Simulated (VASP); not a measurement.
The system is HfS2.

```
Hf S
1.0
     3.63966    0.00000    0.00000
    -1.81983    3.15204    0.00000
     0.00000    0.00000    6.05556
Hf S
1 2
Cartesian
  0.0000 0.0000 0.0000
  0.0000 2.1014 1.4294
  1.8198 1.0507 4.6262
```

The cell is a database's computed one.

| Property | Result |
| --- | --- |
| Program | VASP 6.6.1 |
| Task | relaxation of cell and atoms |
| Functional | optB86b-vdW |
| Potentials or basis | VASP PAW PBE potentials, release 64 (Hf_pv, S) |
| Cutoff | 600 eV |
| k mesh | 8 × 8 × 5 |
| Occupations | fermi-dirac, width 0.05 eV |
| Spin | no spin polarisation |

At the start: pressure -0.3 GPa; volume 23.16 Å³/atom.

Task: Where does the relaxation end?

Result: Over 13 steps the energy falls by 5.5 meV/atom and the volume is 22.02 Å³/atom (-4.9 %); space group P-3m1 (No. 164, to 0.05 Å).

Step by step:
| step | energy change (eV) | largest force (eV/Å) | pressure (GPa) | volume (Å³) |
| --- | --- | --- | --- | --- |
| 1 | 0.0000 | 0.2105 | -0.29 | 69.47 |
| 2 | -0.0049 | 0.1355 | -0.22 | 69.05 |
| 3 | -0.0068 | 0.0526 | -0.15 | 68.61 |
| 4 | -0.0090 | 0.0683 | 0.01 | 68.19 |
| 5 | -0.0135 | 0.1147 | 0.53 | 66.93 |
| 6 | -0.0091 | 0.2008 | 1.84 | 64.44 |
| 7 | -0.0141 | 0.1517 | 0.90 | 66.24 |
| 8 | -0.0149 | 0.1251 | 0.75 | 66.21 |
| 9 | -0.0164 | 0.0487 | 0.28 | 66.12 |
| 10 | -0.0150 | 0.1036 | -0.61 | 65.92 |
| 11 | -0.0166 | 0.0115 | 0.05 | 66.07 |
| 12 | -0.0166 | 0.0082 | 0.03 | 66.07 |
| 13 | -0.0166 | 0.0053 | 0.01 | 66.06 |

Final structure:
```xyz
3
Lattice="3.6144 0.0000 0.0000 -1.8072 3.1302 0.0000 0.0000 0.0000 5.8391" Properties=species:S:1:pos:R:3 pbc="T T T"
Hf    0.0000    0.0000    0.0000
S     0.0000    2.0868    1.4529
S     1.8072    1.0434    4.3862
```

Caveat: the PAW data sets were made with another functional, which shifts forces and pressure a little.

Timing: the optB86b-vdW cell relaxation behind this (3 atoms in its input) took 10 min of wall time on one MPI rank of Intel Xeon 6975P-C (Granite Rapids). Launch command: `mpirun -np 1 vasp_std > vasp.out`. The host was shared, so the time is rough.
